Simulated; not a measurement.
Hf: pressure and energy less free atoms against volume scale

All results are calculated. Periodic Kohn-Sham DFT of a crystal at fixed atoms, scaled to volume_scale times the given cell; pressure positive in compression, energy less spherical unpolarised free atoms, largest_vzz the field gradient of largest size among the nuclei.

The cell before it is scaled or strained (space group Im-3m, No. 229):
```
Hf
1.0
     -1.8050     1.8050     1.8050
      1.8050    -1.8050     1.8050
      1.8050     1.8050    -1.8050
Hf
1
Direct
  0.00000 0.00000 0.00000
```

Settings of every row: method all-electron LAPW; functional PBE; relativity scalar; k mesh 16x16x16; filling fermi-dirac; smearing width 0.08 eV; basis error target 1 meV/atom; nucleus gaussian.

Atom start moment: 0 on all atoms.

Limits: no spin-orbit coupling on heavy atoms.

```csv
row,volume scale,V (Å³/atom),pressure (GPa),energy less free atoms (eV/atom)
1,0.95,22.347,-0.116,-7.1651
2,0.975,22.935,-2.574,-7.1601
3,1,23.523,?,?
4,1.025,24.111,-6.73,-7.1254
5,1.05,24.699,-8.485,-7.0974
```

Question: what pressure and energy less free atoms should row 3 give?

Worked fit of pressure. Take u = (V_r/V)^(2/3) − 1 with V_r = 23.523 Å³ an atom, which is twice the finite (Eulerian) strain; such expansions in the strain, on which the Birch-Murnaghan equation of state is built, carry the rest volume and the bulk modulus. The shown rows have u = 0.03478, 0.01702, -0.01632, -0.032. Least squares give pressure = −4.7693 + 124.563 × u + 264.76 × u² GPa; a straight line predicts inner rows, each left out in turn, worse (root mean square 0.17 against 0.0039 GPa). The rows lie off it by 0.001, -0.001, 0.002, -0.001. The withheld row has u = 0, so the fit gives −4.7693 + 124.563 × (0) + 264.76 × (0)² = -4.769 GPa.

The calculation gave -4.769 GPa. The fit meets it to the printed digit.

Worked fit of energy less free atoms. Take u = (V_r/V)^(2/3) − 1 with V_r = 23.523 Å³ an atom, which is twice the finite (Eulerian) strain; such expansions in the strain, on which the Birch-Murnaghan equation of state is built, carry the rest volume and the bulk modulus. The shown rows have u = 0.03478, 0.01702, -0.01632, -0.032. Least squares give energy less free atoms = −7.14655 − 1.0547 × u + 15.012 × u² eV/atom; a straight line predicts inner rows, each left out in turn, worse (root mean square 0.0097 against 0.00014 eV/atom). The rows lie off it by 0.0000, 0.0001, -0.0001, 0.0000. The withheld row has u = 0, so the fit gives −7.14655 − 1.0547 × (0) + 15.012 × (0)² = -7.1466 eV/atom.

The calculation gave -7.1465 eV/atom. The fit lies 0.0001 eV/atom (0.15 % of the column's range) below it, one unit of the last digit.

Time and hardware: 5 timed runs behind this took 15 to 19 s of wall time each (median 15 s), on one thread (processor not recorded). The program was a development build.
